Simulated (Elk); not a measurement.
**GdCu: near-edge spectrum at the Cu L3 edge**

```yaml
crystal:
  lattice:
    - [3.48506, 0.00000, 0.00000]
    - [0.00000, 3.48506, 0.00000]
    - [0.00000, 0.00000, 3.48506]
  atoms:
    - { symbol: Gd, position: [0.50000, 0.50000, 0.50000] }
    - { symbol: Cu, position: [0.00000, 0.00000, 0.00000] }
```

Atom numbers follow the list: Gd1, Cu2.

The cell is the one relaxed in the Materials Project (mp-614455), not relaxed further here; entries there can be hypothetical.

Semilocal functionals without a Hubbard term describe localised f shells poorly; where the shell is localised, the real material differs.

Runs of this kind can end on a higher state of the open shell or of the magnetic order, so this needn't be the ground state of the method.

Level of theory: DFT, PBE, all-electron APW+lo, Dirac cores, scalar-relativistic bands with second-variational spin-orbit coupling (Elk 11.2.3 with local patches).

Numerical set-up: a Γ-centred 8×8×8 k mesh, Fermi–Dirac smearing of 0.272 eV, R·Kmax = 8 on the mean sphere radius, lmax = 10, spin-polarised from start moments Gd1 up, magnetisation along z, ending with a spin moment of 7.06 μB in the cell; no run of a second program bears this one out, and levels, gaps and moments can depend on Elk's basis and start; Elk's second-variational spin–orbit coupling lacks p1/2 local orbitals, so p splittings of heavy atoms come out low, by 10 to 20 %.

The Cu 2p shell is put among the bands by a local orbital, and Im ε is summed over dipole transitions between independent particles: no core hole and no many-body shifts, Lorentzian width 0.27 eV, then smoothed by a Gaussian of σ = 0.45 eV. The mean is that of the xx, yy and zz components. Energies count from the threshold (the core level to the lowest empty state), 908 eV on the Kohn–Sham scale; measured edges lie higher. Transitions from the deeper spin–orbit partner start 20.2 eV higher and lie outside the range shown. Heights depend on the basis, and the smearing of the occupations adds weight just under the threshold. Peak positions grow less certain, by 1 to 2 eV, past some 12 eV over an onset, and fine ripples come from the finite k mesh.

Intensity scaled to 100 at the maximum of the mean:

```
E − threshold (eV)  mean
              -1.4    10
              -0.4    42
               0.6    97
               1.6    81
               2.6    63
               3.6    72
               4.6    65
               5.6    40
               6.5    26
               7.5    25
               8.5    31
               9.5    47
              10.5    59
              11.5    53
              12.5    47
              13.5    51
              14.5    46
              15.5    47
              16.5    56
              17.5    47
```

**Question.** List the distinct peaks of the mean spectrum (prominence of 5 units or more within this range), on the full energy grid.

**Answer.** 0.8 eV (100), 3.8 eV (73), 10.5 eV (59), 16.7 eV (56).

Run time: the Elk run behind this (2 atoms in its input) needed 10 min on one thread (processor not recorded).
